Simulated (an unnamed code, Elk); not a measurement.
# HgPd: computed DOS

Space group P4/mmm (No. 123). a = 3.030 Å, b = 3.030 Å, c = 3.692 Å, α = 90.00°, β = 90.00°, γ = 90.00°
| atom | site | symmetry | x | y | z |
| --- | --- | --- | --- | --- | --- |
| Hg | 1a | 4/mmm | 0.0000 | 0.0000 | 0.0000 |
| Pd | 1d | 4/mmm | 0.5000 | 0.5000 | 0.5000 |

The runs use the primitive cell with vectors (3.030, 0.000, 0.000), (0.000, 3.030, 0.000), (0.000, 0.000, 3.692) Å, to which the k mesh refers.

The cell comes from COD entry 1537801, which wasn't checked; take it as a given geometry.

Spin polarisation is left out, and whether a magnetic state lies lower isn't shown here.

No spin–orbit coupling, which matters for the heavy atoms here.

Theory: DFT, PBE, all-electron APW+lo, Dirac cores, scalar-relativistic bands (Elk 11.2.3 with local patches).

Settings: a Γ-centred 11×11×9 k mesh, Fermi–Dirac smearing of 0.0816 eV, R·Kmax = 8 on the mean sphere radius, lmax = 10, no spin polarisation; the unnamed code's LAPW agrees with Elk's plain run of this crystal in finding no gap (where the two part, Elk's levels and gaps are left out).

(1) Which of the resolved shells contributes most within 0.3 eV of the Fermi level?

(2) Where is the centre of the filled Hg d states between -15 eV and the top of the filled states?

(3) Tabulate the density of states.

Results:

(1) Pd d, with 45 % of all states there; Hg p follows with 10 %.

(2) -7.06 eV from the Fermi level.

(3) States per eV and cell, averaged over 0.4 eV, from -9.8 to 5.9 eV, with energies (bin centres) from the Fermi level; empty bins are left out. The partial columns, the largest 4 alone, are parts inside the muffin-tin spheres by angular momentum, or the part between the spheres (interstitial), summed over atoms of an element.
```tsv
E (eV)	total	Hg d	Pd d	interstitial	Hg s
-9.7	0.04	0.00	0.00	0.02	0.01
-9.3	0.14	0.01	0.00	0.06	0.05
-8.9	0.38	0.12	0.01	0.13	0.10
-8.5	2.06	1.34	0.06	0.40	0.19
-8.1	4.83	3.59	0.16	0.73	0.18
-7.7	5.96	4.71	0.23	0.76	0.11
-7.4	5.70	4.76	0.21	0.56	0.07
-7.0	5.25	4.50	0.16	0.42	0.08
-6.6	2.46	1.99	0.07	0.23	0.11
-6.2	1.03	0.60	0.06	0.18	0.13
-5.8	0.68	0.26	0.07	0.16	0.13
-5.4	0.52	0.12	0.09	0.15	0.11
-5.0	0.60	0.13	0.13	0.16	0.11
-4.7	0.84	0.20	0.24	0.20	0.13
-4.3	0.73	0.14	0.27	0.17	0.08
-3.9	0.92	0.09	0.50	0.21	0.03
-3.5	2.77	0.18	1.81	0.54	0.03
-3.1	3.97	0.24	2.80	0.67	0.02
-2.7	3.90	0.25	2.85	0.57	0.02
-2.3	3.62	0.18	2.84	0.44	0.02
-2.0	4.34	0.21	3.62	0.38	0.02
-1.6	3.61	0.21	3.00	0.29	0.02
-1.2	1.24	0.07	0.94	0.14	0.02
-0.8	0.63	0.04	0.38	0.11	0.03
-0.4	0.51	0.04	0.24	0.12	0.03
0.0	0.54	0.03	0.24	0.13	0.03
0.4	0.70	0.03	0.31	0.17	0.04
0.7	0.73	0.04	0.29	0.19	0.05
1.1	0.68	0.04	0.23	0.19	0.07
1.5	0.61	0.03	0.17	0.17	0.08
1.9	0.49	0.03	0.13	0.15	0.04
2.3	0.52	0.03	0.13	0.16	0.05
2.7	0.56	0.03	0.12	0.17	0.07
3.1	0.59	0.03	0.12	0.18	0.09
3.4	0.56	0.03	0.11	0.17	0.10
3.8	0.58	0.03	0.10	0.19	0.10
4.2	0.66	0.04	0.10	0.22	0.11
4.6	0.62	0.04	0.09	0.21	0.10
5.0	0.63	0.04	0.08	0.21	0.09
5.4	0.60	0.04	0.07	0.21	0.08
5.8	0.64	0.05	0.07	0.23	0.07
```

Wall-clock times with 2 atoms in the input: unnamed code, 94 s on one thread (processor not recorded). The times give a sense of scale. Some hosts were shared, so the times are rough. The unnamed code was a development build.
